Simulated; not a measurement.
# LaTe (Fm-3m): reference runs

Reference runs on LaTe: the cell as given and a disturbed copy.

Everything below comes from runs of the program. Logs are shortened: lines on timing, memory, paths and dates and some standing lists are left out, and cuts for length are marked.

### 1 The crystal as given

It takes space group Fm-3m (No. 225, cubic). Conventional cell: a = 6.436 Å, b = 6.436 Å, c = 6.436 Å, α = 90.00°, β = 90.00°, γ = 90.00°. Around La (site symmetry m-3m) lie 6 Te at 3.22 Å. Te (site symmetry m-3m) is surrounded by 6 La at 3.22 Å.

### 2 Single point, PBEsol

The input, input.yaml:

```yaml
crystal:
  lattice:
    - [0.0, 3.218, 3.218]
    - [3.218, 0.0, 3.218]
    - [3.218, 3.218, 0.0]
  atoms:
    - { symbol: La, position: [0.0, 0.0, 0.0] }
    - { symbol: Te, position: [0.5, 0.5, 0.5] }
hamiltonian:
  xc: pbesol
  pseudopotentials: { kind: paw }
kpoints:
  mp_grid: { grid: [7, 7, 7] }
scf:
  occupations: { method: fermi_dirac, width: 0.05 }
output:
  forces: true
  stress: true
  eigenvalues: true
```

Potentials or basis: built-in PAW.

Launch:

```bash
$ dft run input.yaml --threads 2 --pin off --max-ram 5632MiB --backend cpu --events-out ev --progress --plain --runs-dir out
```

Log:

```text
Warning: RAYON_NUM_THREADS=2 ignored (pool sized by the plan → 2); use --threads N
Engine: dft, aarch64-unknown-linux-gnu
Pseudopotentials: kind: paw
Pseudopotential: La, paw, valence charge 11, recommended cutoff 420 eV (normal), La.paw
Pseudopotential: Te, paw, valence charge 16, recommended cutoff 420 eV (normal), Te.paw
Functional definition: PBEsol
  exchange = pbesol_x
  correlation = pbesol_c
Crystal: 2 atoms, lattice volume = 66.648 Å³
Basis set: ecut = 420 eV, 1291 PW (Γ), exchange–correlation on 64×64×64 points (8 copies of the dense FFT grid, shifted against one another)
Bands: 18, of which v1, the nominal top of the filled ones, is band 14 counted from 1 (13 counted from 0)
Symmetry: 48 space group operations
Space group: Fm-3m (ITA 225), of the structure as read, at distance tolerance 4.1e-5 Å
k-points: 20 of 343
Non-local potential: La, projectors of the file, l = 0: 3, l = 1: 2, l = 2: 2, l = 3: 3
Non-local potential: Te, projectors of the file, l = 0: 2, l = 1: 2, l = 2: 2, l = 3: 2
PAW form: soft (Blöchl's): semilocal exchange-correlation on the pseudo side does not see the compensation charge
PAW frozen core: La, regenerated for the run's functional, and the local potential with it (the file was generated under x = pbe(κ = 0.804, μ = 0.2195149727645171), c = pbe(β = 0.06672455060314922))
PAW frozen core: Te, regenerated for the run's functional, and the local potential with it (the file was generated under x = pbe(κ = 0.804, μ = 0.2195149727645171), c = pbe(β = 0.06672455060314922))
PAW one-centre angular grid: La, 590 points (default); XC on 64 Gauss nodes
PAW one-centre angular grid: Te, 590 points (default); XC on 64 Gauss nodes
Initial density: superposition of atomic densities (neutral atoms: chi_scale 0, normalization atom), corrected by the library's trained network
Initial wavefunctions: pseudopotential atomic-orbital guess
Functional: x = pbesol(κ = 0.804, μ = 0.12345679012345678), c = pbesol(β = 0.046)
SCF iter   1: F=—  HF=-13065.991007 eV  |F-HF|=—  |Δ(HF+E_count)|=         —  Δρ=2.23e-3  dr2=4.84e-3  ethr=1.77e-3  ⟨swp⟩=5.9  Hψ=1678  notcnv=0
preconditioner: auto → Kerker (q_TF=auto, 2.347 Å⁻¹)  [metal: Δε(μ)=0.072 eV  Ē_g=11.060 eV  σ=0.050 eV  W_gap=0.35  n_scr=14 (ndim 8)  ℏωp=17.6 eV  f_vac=0.000  D(μ)=1.59/eV (n_scr^D=14)]
SCF iter   2: F=—  HF=-13065.988517 eV  |F-HF|=—  |Δ(HF+E_count)|=   2.49e-3  Δρ=1.33e-3  dr2=1.79e-3  ethr=1.79e-5  ⟨swp⟩=2.0  Hψ=780  notcnv=0
SCF iter   3: F=—  HF=-13065.988236 eV  |F-HF|=—  |Δ(HF+E_count)|=   2.81e-4  Δρ=3.96e-4  dr2=1.19e-4  ethr=6.63e-6  ⟨swp⟩=2.0  Hψ=664  notcnv=0
SCF iter   4: F=—  HF=-13065.988184 eV  |F-HF|=—  |Δ(HF+E_count)|=   5.20e-5  Δρ=1.90e-4  dr2=4.21e-5  ethr=4.42e-7  ⟨swp⟩=2.0  Hψ=582  notcnv=0
SCF iter   5: F=—  HF=-13065.988176 eV  |F-HF|=—  |Δ(HF+E_count)|=   8.05e-6  Δρ=4.40e-5  dr2=1.37e-6  ethr=1.56e-7  ⟨swp⟩=2.0  Hψ=440  notcnv=0
SCF iter   6: F=—  HF=-13065.988177 eV  |F-HF|=—  |Δ(HF+E_count)|=   3.06e-7  Δρ=1.70e-5  dr2=2.37e-7  ethr=5.08e-9  ⟨swp⟩=2.0  Hψ=614  notcnv=0
SCF iter   7: F=-13065.988177 eV  HF=-13065.988177 eV  |F-HF|=1.05e-9  |Δ(HF+E_count)|=   5.52e-9  Δρ=2.69e-6  dr2=4.08e-9  ethr=3.70e-10  ⟨swp⟩=6.4  Hψ=1668  notcnv=0
SCF 1 converged in 7 iterations: F = -13065.988177 eV  dr2 = 4.08e-9
SCF converged after 7 iterations
Free energy (F): -13065.988177 eV
Harris-Foulkes:  -13065.988177 eV  (|F-HF|=1.05e-9)
Internal energy: -13065.974519 eV  (E = F + TS)
E sigma→0 (E₀):  -13065.981348 eV
Entropy (-TS):   -0.013658 eV (-6.829 meV/atom)
Fermi energy:    11.446320 eV
--- Per-component energies (eV) ---
  E_band       = -281.935260
  E_kinetic    = 373.345706
  E_local      = -1635.186306  (includes V_loc(G=0)·N_el)
  E_nonlocal   = -208.794437
  E_hartree    = 944.253954
  E_xc         = -262.077285
  E_vxc        = -251.992415  (∫ρ·V_xc dr)
  E_paw        = -9915.320344  (= ΣΔE_a)
  E_vpaw       = -447.814821  (= ΣTr[D̂ρ^β])
  E_aug_tail   = -0.000191  (compensation charges beyond the density's cutoff)
  E_ewald      = -2362.739939
  E_core_change = 0.544325  (= ΣΔE_core)
  E_smearing   = -0.013658  (= −TS)
  E_closure    = -0.000000  (closes the sum)
  Σ components = -13065.988177   (vs F -13065.988177, Δ=0.00e0)
--- Forces (eV/Å), atoms counted from 1 ---
  atom   1  La    -0.00000000     0.00000000     0.00000000
  atom   2  Te     0.00000000    -0.00000000    -0.00000000
  max |Σ_I F_I| component: 3.02e-29 eV/Å
--- Stress (GPa, compression-positive) ---
       -1.214673      -0.000000       0.000000
       -0.000000      -1.214673      -0.000000
        0.000000       0.000000      -1.214673
  P = ⅓ Tr σ = -1.2147 GPa (-12.147 kbar)
--- Band table (eV; the first three rows and the last of 20) ---
  k-point 0: bands = ["-25.9722", "-25.9722", "-25.9491", "-25.9491", "-25.9491", "-22.0098", "-5.6571", "-5.6571", "-5.6571", "-0.9425", "9.0990", "9.0990", "9.0990", "11.3762", "11.3762", "11.3762", "12.0467", "12.0467"]
  k-point 1: bands = ["-25.9723", "-25.9723", "-25.9490", "-25.9490", "-25.9490", "-22.0055", "-5.7597", "-5.6593", "-5.6593", "-0.7384", "8.2814", "8.6441", "8.6441", "11.4110", "11.6171", "11.6171", "12.4346", "12.4346"]
  k-point 2: bands = ["-25.9724", "-25.9724", "-25.9489", "-25.9488", "-25.9488", "-21.9959", "-5.9698", "-5.6641", "-5.6641", "-0.2761", "7.0400", "7.9601", "7.9601", "11.6204", "12.1475", "12.1475", "12.6867", "12.6867"]
  k-point 19: bands = ["-25.9745", "-25.9722", "-25.9488", "-25.9486", "-25.9481", "-21.9766", "-5.9060", "-5.8756", "-5.7648", "-0.2764", "7.2725", "7.8451", "7.9184", "11.5627", "12.1432", "12.6333", "12.6625", "12.7177"]
```

It took 2.4 s on 2 threads of Arm Neoverse V1, shared host; peak memory 0.34 GiB.

Results:

```
Free energy            : -13065.9882 eV
Pressure               : -1.2 GPa
Band gap on the k mesh : none (metal or under the smearing width)
```

Levels at points of the mesh, in eV from the Fermi level:
| k point | band 10 | band 11 | band 12 | band 13 | band 14 | band 15 | band 16 | band 17 | band 18 |
| --- | --- | --- | --- | --- | --- | --- | --- | --- | --- |
| (0.00, 0.00, 0.00) | -12.39 | -2.35 | -2.35 | -2.35 | -0.07 | -0.07 | -0.07 | 0.60 | 0.60 |

Caveat: the PAW data sets come from PBE, with cores solved anew for the run's functional, which leaves a small shift of forces and pressure. The run has no spin-orbit coupling, so splittings on La, Te are missing.

### 3 Single point, PBEsol (atoms moved at random, drawn with an rms of 0.05 Å)

Changes to input.yaml since step 2:

```diff
@@ -6,4 +6,4 @@
   atoms:
-    - { symbol: La, position: [0.0, 0.0, 0.0] }
-    - { symbol: Te, position: [0.5, 0.5, 0.5] }
+    - { symbol: La, position: [-0.006814, 0.008744, 0.003056] }
+    - { symbol: Te, position: [0.489795, 0.50318, 0.506773] }
 hamiltonian:
@@ -19 +19,5 @@
   eigenvalues: true
+  write_density: true
+  write_potential: true
+  elf: true
+  volumetric_format: npy
```

Potentials or basis: built-in PAW.

Launch:

```bash
$ dft run input.yaml --threads 2 --pin off --max-ram 5632MiB --backend cpu --events-out ev --progress --plain --runs-dir out
```

Log:

```text
Warning: RAYON_NUM_THREADS=2 ignored (pool sized by the plan → 2); use --threads N
Engine: dft, aarch64-unknown-linux-gnu
Pseudopotentials: kind: paw
Pseudopotential: La, paw, valence charge 11, recommended cutoff 420 eV (normal), La.paw
Pseudopotential: Te, paw, valence charge 16, recommended cutoff 420 eV (normal), Te.paw
Functional definition: PBEsol
  exchange = pbesol_x
  correlation = pbesol_c
Crystal: 2 atoms, lattice volume = 66.648 Å³
Basis set: ecut = 420 eV, 1291 PW (Γ), exchange–correlation on 64×64×64 points (8 copies of the dense FFT grid, shifted against one another)
Bands: 18, of which v1, the nominal top of the filled ones, is band 14 counted from 1 (13 counted from 0)
Symmetry: 1 space group operations
Space group: P1 (ITA 1), of the structure as read, at distance tolerance 4.1e-5 Å
k-points: 172 of 343 (time reversal used)
Non-local potential: La, projectors of the file, l = 0: 3, l = 1: 2, l = 2: 2, l = 3: 3
Non-local potential: Te, projectors of the file, l = 0: 2, l = 1: 2, l = 2: 2, l = 3: 2
PAW form: soft (Blöchl's): semilocal exchange-correlation on the pseudo side does not see the compensation charge
PAW frozen core: La, regenerated for the run's functional, and the local potential with it (the file was generated under x = pbe(κ = 0.804, μ = 0.2195149727645171), c = pbe(β = 0.06672455060314922))
PAW frozen core: Te, regenerated for the run's functional, and the local potential with it (the file was generated under x = pbe(κ = 0.804, μ = 0.2195149727645171), c = pbe(β = 0.06672455060314922))
PAW one-centre angular grid: La, 590 points (default); XC on 64 Gauss nodes
PAW one-centre angular grid: Te, 590 points (default); XC on 64 Gauss nodes
Initial density: superposition of atomic densities (neutral atoms: chi_scale 0, normalization atom), corrected by the library's trained network
[... 14 lines left out ...]
Harris-Foulkes:  -13065.985789 eV  (|F-HF|=8.13e-10)
Internal energy: -13065.972117 eV  (E = F + TS)
E sigma→0 (E₀):  -13065.978953 eV
Entropy (-TS):   -0.013672 eV (-6.836 meV/atom)
Fermi energy:    11.445808 eV
--- Per-component energies (eV) ---
  E_band       = -281.936804
  E_kinetic    = 373.355979
  E_local      = -1635.325648  (includes V_loc(G=0)·N_el)
  E_nonlocal   = -208.795143
  E_hartree    = 944.319595
  E_xc         = -262.080796
  E_vxc        = -251.996912  (∫ρ·V_xc dr)
  E_paw        = -9915.319351  (= ΣΔE_a)
  E_vpaw       = -447.813156  (= ΣTr[D̂ρ^β])
  E_aug_tail   = -0.000191  (compensation charges beyond the density's cutoff)
  E_ewald      = -2362.670887
  E_core_change = 0.544325  (= ΣΔE_core)
  E_smearing   = -0.013672  (= −TS)
  E_closure    = 0.000000  (closes the sum)
  Σ components = -13065.985789   (vs F -13065.985789, Δ=0.00e0)
--- Forces (eV/Å), atoms counted from 1 ---
  atom   1  La    -0.03267481     0.00576648    -0.15884813
  atom   2  Te     0.03267537    -0.00576663     0.15885086
  max |Σ_I F_I| component: 2.73e-6 eV/Å
--- Stress (GPa, compression-positive) ---
       -1.214080       0.000123      -0.003387
        0.000123      -1.216414       0.000597
       -0.003387       0.000597      -1.159858
  P = ⅓ Tr σ = -1.1968 GPa (-11.968 kbar)
--- Band table (eV; the first three rows and the last of 172) ---
  k-point 0: bands = ["-25.9724", "-25.9724", "-25.9492", "-25.9492", "-25.9492", "-22.0095", "-5.6576", "-5.6569", "-5.6568", "-0.9424", "9.0962", "9.0964", "9.0964", "11.3764", "11.3785", "11.3786", "12.0471", "12.0499"]
  k-point 1: bands = ["-25.9725", "-25.9725", "-25.9492", "-25.9491", "-25.9491", "-22.0053", "-5.7598", "-5.6594", "-5.6590", "-0.7383", "8.2781", "8.6428", "8.6456", "11.4100", "11.6170", "11.6175", "12.4352", "12.4360"]
  k-point 2: bands = ["-25.9726", "-25.9726", "-25.9491", "-25.9489", "-25.9489", "-21.9957", "-5.9700", "-5.6643", "-5.6639", "-0.2760", "7.0392", "7.9599", "7.9612", "11.6195", "12.1469", "12.1471", "12.6868", "12.6870"]
  k-point 171: bands = ["-25.9732", "-25.9726", "-25.9489", "-25.9487", "-25.9486", "-21.9842", "-6.0964", "-5.7224", "-5.6797", "0.0492", "6.3988", "7.5839", "7.6443", "12.0904", "12.4041", "12.4890", "12.7028", "12.7391"]
```

rho_z.tsv:

```text
# z_ang	rho[e/angstrom^3]
# format = dft-planar-average/11
# lattice	0.000000000	3.218000000	3.218000000
# lattice	3.218000000	0.000000000	3.218000000
# lattice	3.218000000	3.218000000	0.000000000
# sites	2
# site	57	0.037972400	-0.012093244	0.006210740
# site	52	3.250028754	3.206955824	3.195393550
0.000000	3.612968e-1
0.142217	3.592593e-1
0.284434	3.529148e-1
0.426651	3.420114e-1
0.568867	3.256168e-1
0.711084	3.033846e-1
[... 24 lines left out ...]
4.266506	3.523620e-1
4.408722	3.589455e-1
```

Run time: 16 s. Hardware: 2 threads of Arm Neoverse V1, shared host; peak memory 0.52 GiB.

Results:

```yaml
Free_energy: -13065.9858 eV
Pressure: -1.2 GPa
Largest_force: 0.162 eV/Å
Band_gap_on_the_k_mesh: none (metal or under the smearing width)
```

Forces on the atoms (eV/Å):
```
La  -0.033  0.006 -0.159
Te   0.033 -0.006  0.159
```

Caveat: the PAW data sets come from PBE, with cores solved anew for the run's functional, which leaves a small shift of forces and pressure. The run has no spin-orbit coupling, so splittings on La, Te are missing.
